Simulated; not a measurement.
**RbAu: a trigonal deformation path**

One table from this session's results is given with a row withheld; the runs are named, their logs left out.

Method: DFT r2SCAN, scalar-relativistic, plane waves, PAW.

### The structure to begin with

The structure is cubic, space group Pm-3m (No. 221). The conventional cell has a = 4.098 Å, b = 4.098 Å, c = 4.098 Å, α = 90.00°, β = 90.00°, γ = 90.00°. Rb (site symmetry m-3m) is surrounded by 8 Au at 3.55 Å. Au (site symmetry m-3m) is surrounded by 8 Rb at 3.55 Å.

As a file:

```
Rb Au
1.0
     4.09800    0.00000    0.00000
     0.00000    4.09800    0.00000
     0.00000    0.00000    4.09800
Rb Au
1 1
Direct
  0.50000 0.50000 0.50000
  0.00000 0.00000 0.00000
```

No relaxation comes first: the listed cell is the starting point.

Set-up of the first run:

Input file input.yaml:

```yaml
crystal:
  lattice:
    - [4.098, 0.0, 0.0]
    - [0.0, 4.098, 0.0]
    - [0.0, 0.0, 4.098]
  atoms:
    - { symbol: Rb, position: [0.5, 0.5, 0.5] }
    - { symbol: Au, position: [0.0, 0.0, 0.0] }
basis:
  ecutwfc: 500
kpoints:
  mp_grid: { grid: [10, 10, 10] }
hamiltonian:
  xc: r2scan
scf:
  occupations: { method: gaussian, width: 0.05 }
output:
  forces: true
  stress: true
  eigenvalues: true
```

The run is started by

```console
dft run input.yaml --threads 1 --pin off --max-ram 2560MiB --backend cpu --events-out ev --progress --plain --runs-dir out
```

Among the steps run: Zero of the scan; ρ = 0.500; At ρ = 2.000; ρ = 0.710; At ρ = 1.410; Point ρ = 0.600; ρ = 0.850; At ρ = 1.200; Point ρ = 1.700; ρ = 0.930; Point ρ = 1.080.

One of the session's tables, all rows but one given; the rest of the session is left out.

Collected from the runs (energy zero: the undisturbed cell):

| ρ | ΔE (meV/atom) | pressure (GPa) | gap on the mesh (eV) |
| --- | --- | --- | --- |
| 0.500 | 2897.0 | 26.1 | 0.00 |
| 0.600 | 1148.5 | 14.3 | 0.00 |
| 0.710 | 363.5 | 5.1 | 0.39 |
| 0.850 | 56.8 | 0.9 | 0.55 |
| 0.930 | 9.5 | 0.2 | 0.54 |
| 1.000 | 0.0 | 0.0 | 0.53 |
| 1.080 | 7.8 | 0.1 | 0.55 |
| 1.200 | ? | ? | ? |
| 1.410 | 84.2 | 2.0 | 0.93 |
| 1.700 | 121.5 | 3.3 | 1.51 |
| 2.000 | 129.4 | 3.8 | 2.08 |

Q: Estimate the row for ρ = 1.200 from the others.

Worked estimate for «ΔE (meV/atom)». A straight line through the neighbours (1.080, 7.8) and (1.410, 84.2) gives 7.8 + (84.2 − 7.8) × (1.200 − 1.080) / (1.410 − 1.080) = 35.6; a parabola fitted to 4 rows on both sides gives 41.3.

As computed: ΔE (meV/atom): 34.8; pressure (GPa): 0.7; gap on the mesh (eV): 0.63. In «ΔE (meV/atom)» the line misses by +0.8 and the parabola by +6.5.

Where the gap reads zero, the mesh chosen for the insulator is on the coarse side.

Time and hardware: 10 of the runs behind this (r2SCAN single point; inputs of 2 atoms) needed 8.8 to 25 s of wall time each (median 18 s), on one thread of Arm Neoverse V1. The hosts were shared, and the program was a development build.
